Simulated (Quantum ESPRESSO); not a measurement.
# CaNi3 (R-3m) in Quantum ESPRESSO: settings compared, part 2 of 2

Quantum ESPRESSO 7.5.

## (3) Band structure, PBE, collinear spin, ferromagnetic start

File pw.in:

```
&CONTROL
  calculation = 'scf'
  prefix = 'pwscf'
  outdir = './tmp'
  pseudo_dir = './pseudo'
  tprnfor = .true.
  tstress = .true.
  disk_io = 'low'
/
&SYSTEM
  ibrav = 0
  nat = 12
  ntyp = 2
  ecutwfc = 45
  ecutrho = 360
  nbnd = 123
  occupations = 'smearing'
  smearing = 'fd'
  degauss = 0.00367493
  nspin = 2
  starting_magnetization(1) = 0.0556
  starting_magnetization(2) = 0
/
&ELECTRONS
  conv_thr = 2.4d-09
  electron_maxstep = 120
  mixing_beta = 0.3
/
ATOMIC_SPECIES
Ni    58.6934 ni_pbe_v1.4.uspp.F.UPF
Ca    40.0780 ca_pbe_v1.uspp.F.UPF
CELL_PARAMETERS angstrom
   2.4885700697    1.4367765996    7.9970610000
  -2.4885700697    1.4367765996    7.9970610000
   0.0000000000   -2.8735531992    7.9970610000
ATOMIC_POSITIONS crystal
Ni     0.5000000000    0.5000000000    0.5000000000
Ni     0.3325333300    0.3325333300    0.3325333300
Ni     0.6674666700    0.6674666700    0.6674666700
Ni     0.5801995000    0.0826550000    0.5801995000
Ni     0.5801995000    0.5801995000    0.0826550000
Ni     0.0826550000    0.5801995000    0.5801995000
Ni     0.4198005000    0.9173450000    0.4198005000
Ni     0.4198005000    0.4198005000    0.9173450000
Ni     0.9173450000    0.4198005000    0.4198005000
Ca     0.0000000000    0.0000000000    0.0000000000
Ca     0.1403053300    0.1403053300    0.1403053300
Ca     0.8596946700    0.8596946700    0.8596946700
K_POINTS automatic
3 3 3 0 0 0
```

File bands.in:

```
&CONTROL
  calculation = 'bands'
  prefix = 'pwscf'
  outdir = './tmp'
  pseudo_dir = './pseudo'
  disk_io = 'low'
  verbosity = 'high'
/
&SYSTEM
  ibrav = 0
  nat = 12
  ntyp = 2
  ecutwfc = 45
  ecutrho = 360
  nbnd = 123
  occupations = 'smearing'
  smearing = 'fd'
  degauss = 0.00367493
  nspin = 2
  starting_magnetization(1) = 0.0556
  starting_magnetization(2) = 0
/
&ELECTRONS
  conv_thr = 1d-08
  electron_maxstep = 120
  mixing_beta = 0.3
  diago_full_acc = .true.
/
ATOMIC_SPECIES
Ni    58.6934 ni_pbe_v1.4.uspp.F.UPF
Ca    40.0780 ca_pbe_v1.uspp.F.UPF
CELL_PARAMETERS angstrom
   2.4885700697    1.4367765996    7.9970610000
  -2.4885700697    1.4367765996    7.9970610000
   0.0000000000   -2.8735531992    7.9970610000
ATOMIC_POSITIONS crystal
Ni     0.5000000000    0.5000000000    0.5000000000
Ni     0.3325333300    0.3325333300    0.3325333300
Ni     0.6674666700    0.6674666700    0.6674666700
Ni     0.5801995000    0.0826550000    0.5801995000
Ni     0.5801995000    0.5801995000    0.0826550000
Ni     0.0826550000    0.5801995000    0.5801995000
Ni     0.4198005000    0.9173450000    0.4198005000
Ni     0.4198005000    0.4198005000    0.9173450000
Ni     0.9173450000    0.4198005000    0.4198005000
Ca     0.0000000000    0.0000000000    0.0000000000
Ca     0.1403053300    0.1403053300    0.1403053300
Ca     0.8596946700    0.8596946700    0.8596946700
K_POINTS crystal
60
 0.0000000000  0.0000000000  0.0000000000 1
 0.0625000000  0.0000000000  0.0000000000 1
 0.1250000000  0.0000000000  0.0000000000 1
 0.1875000000  0.0000000000  0.0000000000 1
 0.2500000000  0.0000000000  0.0000000000 1
 0.3125000000  0.0000000000  0.0000000000 1
 0.3750000000  0.0000000000  0.0000000000 1
 0.4375000000  0.0000000000  0.0000000000 1
 0.5000000000  0.0000000000  0.0000000000 1
 0.5000000000  0.0376371762 -0.0376371762 1
 0.5000000000  0.0752743525 -0.0752743525 1
 0.5000000000  0.1129115287 -0.1129115287 1
 0.5000000000  0.1505487050 -0.1505487050 1
 0.5000000000  0.1881858812 -0.1881858812 1
 0.8118141188  0.5000000000  0.1881858812 1
 0.7771681056  0.5000000000  0.2228318944 1
 0.7425220924  0.5000000000  0.2574779076 1
 0.7078760792  0.5000000000  0.2921239208 1
 0.6732300660  0.5000000000  0.3267699340 1
 0.6385840528  0.5000000000  0.3614159472 1
 0.6039380396  0.5000000000  0.3960619604 1
 0.5692920264  0.5000000000  0.4307079736 1
 0.5346460132  0.5000000000  0.4653539868 1
 0.5000000000  0.5000000000  0.5000000000 1
 0.3750000000  0.3750000000  0.3750000000 1
 0.2500000000  0.2500000000  0.2500000000 1
 0.1250000000  0.1250000000  0.1250000000 1
 0.0000000000  0.0000000000  0.0000000000 1
 0.0312811764  0.0000000000 -0.0312811764 1
 0.0625623528  0.0000000000 -0.0625623528 1
 0.0938435293  0.0000000000 -0.0938435293 1
 0.1251247057  0.0000000000 -0.1251247057 1
 0.1564058821  0.0000000000 -0.1564058821 1
 0.1876870585  0.0000000000 -0.1876870585 1
 0.2189682349  0.0000000000 -0.2189682349 1
 0.2502494114  0.0000000000 -0.2502494114 1
 0.2815305878  0.0000000000 -0.2815305878 1
 0.3128117642  0.0000000000 -0.3128117642 1
 0.3440929406  0.0000000000 -0.3440929406 1
 0.6559070594  0.3440929406  0.0000000000 1
 0.6247256475  0.3752743525  0.0000000000 1
 0.5935442356  0.4064557644  0.0000000000 1
 0.5623628238  0.4376371762  0.0000000000 1
 0.5311814119  0.4688185881  0.0000000000 1
 0.5000000000  0.5000000000  0.0000000000 1
 0.6559070594  0.6559070594  0.1881858812 1
 0.6403163534  0.6403163534  0.2193672931 1
 0.6247256475  0.6247256475  0.2505487050 1
 0.6091349416  0.6091349416  0.2817301169 1
 0.5935442356  0.5935442356  0.3129115287 1
 0.5779535297  0.5779535297  0.3440929406 1
 0.5623628238  0.5623628238  0.3752743525 1
 0.5467721178  0.5467721178  0.4064557644 1
 0.5311814119  0.5311814119  0.4376371762 1
 0.5155907059  0.5155907059  0.4688185881 1
 0.5000000000  0.5000000000  0.5000000000 1
 0.5000000000  0.0000000000  0.0000000000 1
 0.6039380396  0.1146976469  0.1146976469 1
 0.7078760792  0.2293952937  0.2293952937 1
 0.8118141188  0.3440929406  0.3440929406 1
```

Potentials or basis: GBRV 1.5 PBE.

Started as:

```console
$ OMP_NUM_THREADS=1 mpirun -n 2 pw.x -nk 2 -in pw.in > pw.out
$ OMP_NUM_THREADS=1 mpirun -n 2 pw.x -nk 2 -in bands.in > bands.out
```

pw.out:

```text
This program is part of the open-source Quantum ESPRESSO suite
     for quantum simulation of materials; please cite
[... 6 lines left out ...]
     using ibrav=0 with symmetry is DISCOURAGED, use correct ibrav instead

     K-points division:     npool     =       2
     Subspace diagonalization in iterative solution of the eigenvalue problem:
     a serial algorithm will be used

     G-vector sticks info
     --------------------
     sticks:   dense  smooth     PW     G-vecs:    dense   smooth      PW
     Sum        4133    2069    597               133495    47219    7397

     Using Slab Decomposition

     bravais-lattice index     =            0
     lattice parameter (alat)  =      16.0583  a.u.
     unit-cell volume          =    1157.7569 (a.u.)^3
     number of atoms/cell      =           12
     number of atomic types    =            2
     number of electrons       =       192.00
     number of Kohn-Sham states=          123
     kinetic-energy cutoff     =      45.0000  Ry
     charge density cutoff     =     360.0000  Ry
     scf convergence threshold =      2.4E-09
     mixing beta               =       0.3000
     number of iterations used =            8  plain     mixing
     Exchange-correlation= SLA  PW   PBE  PBE
                           (   1   4   3   4   0   0   0)

     celldm(1)=  16.058258  celldm(2)=   0.000000  celldm(3)=   0.000000
[... 603 lines left out ...]
     7.7519   8.2901   9.7161  10.4049  10.5275  10.6519  10.8648  10.9923
    11.1631  11.2305  11.3193  11.3993  11.4925  11.5174  11.5785  11.6508
    11.6623  11.8248  11.8485  11.9103  11.9997  12.0257  12.0570  12.2050
    12.3497  12.4010  12.4866  12.5064  12.5986  12.6347  12.7243  12.7257
    12.8244  12.8643  13.0053  13.0581  13.0994  13.1955  13.2163  13.2550
    13.2882  13.3823  13.4141  13.4783  13.6244  13.6552  13.8773  13.9955
    14.1641  14.5406  14.6576  14.8411  15.3062  15.4643  15.7078  15.9071
    16.1112  16.9100  17.1347  17.4921  17.8839  17.9955  18.8661  18.9071
    19.4833  19.5879  19.8412  19.9545  20.0734  20.7863  21.0929  22.3165
    22.3630  22.8019  22.9907

     the Fermi energy is    13.8472 ev

!    total energy              =   -3314.45165905 Ry
     estimated scf accuracy    <          1.2E-09 Ry
     smearing contrib. (-TS)   =      -0.00674865 Ry
     internal energy E=F+TS    =   -3314.44491041 Ry

     The total energy is F=E-TS. E is the sum of the following terms:
     one-electron contribution =   -2367.65627600 Ry
     hartree contribution      =    1280.03340240 Ry
     xc contribution           =    -356.06688312 Ry
     ewald contribution        =   -1870.75515369 Ry

     total magnetization       =     1.95 Bohr mag/cell
     absolute magnetization    =     2.65 Bohr mag/cell

     convergence has been achieved in  28 iterations

     Forces acting on atoms (cartesian axes, Ry/au):

     atom    1 type  1   force =     0.00000000    0.00000000    0.00000000
     atom    2 type  1   force =    -0.00000000   -0.00000000   -0.00025597
     atom    3 type  1   force =     0.00000000    0.00000000    0.00025597
     atom    4 type  1   force =    -0.00040619    0.00023451   -0.00031082
     atom    5 type  1   force =     0.00000000   -0.00046902   -0.00031082
     atom    6 type  1   force =     0.00040619    0.00023451   -0.00031082
     atom    7 type  1   force =     0.00040619   -0.00023451    0.00031082
     atom    8 type  1   force =     0.00000000    0.00046902    0.00031082
     atom    9 type  1   force =    -0.00040619   -0.00023451    0.00031082
     atom   10 type  2   force =    -0.00000000   -0.00000000    0.00000000
     atom   11 type  2   force =     0.00000000    0.00000000    0.00065484
     atom   12 type  2   force =     0.00000000   -0.00000000   -0.00065484

     Total force =     0.001699     Total SCF correction =     0.000078

     Computing stress (Cartesian axis) and pressure

          total   stress  (Ry/bohr**3)                   (kbar)     P=       22.61
   0.00012334  -0.00000000   0.00000000           18.14       -0.00        0.00
  -0.00000000   0.00012334   0.00000000           -0.00       18.14        0.00
   0.00000000  -0.00000000   0.00021450            0.00       -0.00       31.55

=------------------------------------------------------------------------------=
   JOB DONE.
=------------------------------------------------------------------------------=
```

Results:

- Free energy: -45095.4121 eV
- Pressure: 2.3 GPa
- Largest force: 0.017 eV/Å
- Band gap on the k mesh: none (metal or under the smearing width)
- Net moment: 1.95 μB per cell
- Absolute moment: 2.65 μB per cell
- Site moments: Ni +0.17, +0.36, +0.23; Ca -0.02 μB
- Valence electrons inside the program's atomic spheres: Ni 16.51, 16.52; Ca 8.35, 8.42

Forces on the atoms (eV/Å):
```
Ni   0.000  0.000  0.000
Ni   0.000  0.000 -0.007
Ni   0.000  0.000  0.007
Ni  -0.010  0.006 -0.008
Ni   0.000 -0.012 -0.008
Ni   0.010  0.006 -0.008
Ni   0.010 -0.006  0.008
Ni   0.000  0.012  0.008
Ni  -0.010 -0.006  0.008
Ca   0.000  0.000  0.000
Ca   0.000  0.000  0.017
Ca   0.000  0.000 -0.017
```

Stress tensor (GPa, compression positive):
```
1.81 0.00 0.00
0.00 1.81 0.00
0.00 0.00 3.16
```

Levels at the corners of the path, in eV from the Fermi level:
Spin up:
| point | band 93 | band 94 | band 95 | band 96 | band 97 | band 98 | band 99 | band 100 | band 101 | band 102 |
| --- | --- | --- | --- | --- | --- | --- | --- | --- | --- | --- |
| Γ | -0.18 | -0.18 | 0.08 | 0.08 | 0.93 | 0.95 | 1.13 | 1.46 | 1.46 | 1.72 |
| L | -0.56 | -0.51 | -0.44 | -0.40 | -0.07 | 0.58 | 0.70 | 1.27 | 1.48 | 1.55 |
| B1 | -0.59 | -0.58 | -0.42 | -0.42 | -0.21 | -0.13 | 0.29 | 0.96 | 1.17 | 1.87 |
| B | -0.59 | -0.58 | -0.42 | -0.42 | -0.21 | -0.13 | 0.29 | 0.96 | 1.17 | 1.87 |
| Z | -0.36 | -0.03 | -0.03 | 0.08 | 0.08 | 0.91 | 1.01 | 1.01 | 1.28 | 1.52 |
| Γ | -0.18 | -0.18 | 0.08 | 0.08 | 0.93 | 0.95 | 1.13 | 1.46 | 1.46 | 1.72 |
| X | -0.61 | -0.57 | -0.46 | -0.41 | -0.22 | -0.15 | 0.38 | 0.72 | 1.56 | 1.58 |
| Q | -0.61 | -0.57 | -0.46 | -0.41 | -0.22 | -0.15 | 0.38 | 0.72 | 1.56 | 1.58 |
| F | -0.67 | -0.52 | -0.48 | -0.25 | 0.01 | 0.51 | 0.59 | 1.12 | 1.50 | 1.74 |
| P1 | -0.64 | -0.52 | -0.42 | -0.25 | -0.01 | 0.35 | 0.76 | 1.35 | 1.43 | 1.50 |
| Z | -0.36 | -0.03 | -0.03 | 0.08 | 0.08 | 0.91 | 1.01 | 1.01 | 1.28 | 1.52 |
| L | -0.56 | -0.51 | -0.44 | -0.40 | -0.07 | 0.58 | 0.70 | 1.27 | 1.48 | 1.55 |
| P | -0.64 | -0.52 | -0.42 | -0.25 | -0.01 | 0.35 | 0.76 | 1.35 | 1.43 | 1.50 |
Spin down:
```csv
point,band 91,band 92,band 93,band 94,band 95,band 96,band 97,band 98,band 99,band 100
Γ,-0.24,-0.24,0.19,0.19,0.35,0.35,0.92,0.97,1.25,1.56
L,-0.51,-0.40,-0.27,-0.24,-0.14,-0.09,0.33,0.75,0.90,1.32
B1,-0.41,-0.31,-0.31,-0.28,-0.15,-0.11,0.03,0.25,0.49,1.17
B,-0.41,-0.31,-0.31,-0.28,-0.15,-0.11,0.03,0.25,0.49,1.17
Z,-0.17,-0.17,-0.17,0.30,0.30,0.35,0.35,0.91,1.00,1.00
Γ,-0.24,-0.24,0.19,0.19,0.35,0.35,0.92,0.97,1.25,1.56
X,-0.35,-0.32,-0.32,-0.29,-0.17,-0.12,0.00,0.25,0.58,0.91
Q,-0.35,-0.32,-0.32,-0.29,-0.17,-0.12,0.00,0.25,0.58,0.91
F,-0.44,-0.42,-0.36,-0.23,-0.20,0.19,0.33,0.66,0.75,1.28
P1,-0.41,-0.41,-0.35,-0.23,-0.13,0.17,0.32,0.56,0.86,1.46
Z,-0.17,-0.17,-0.17,0.30,0.30,0.35,0.35,0.91,1.00,1.00
L,-0.51,-0.40,-0.27,-0.24,-0.14,-0.09,0.33,0.75,0.90,1.32
P,-0.41,-0.41,-0.35,-0.23,-0.13,0.17,0.32,0.56,0.86,1.46
```

Caveat: the k mesh is coarse (spacing up to 0.49 Å⁻¹), so the values aren't converged.
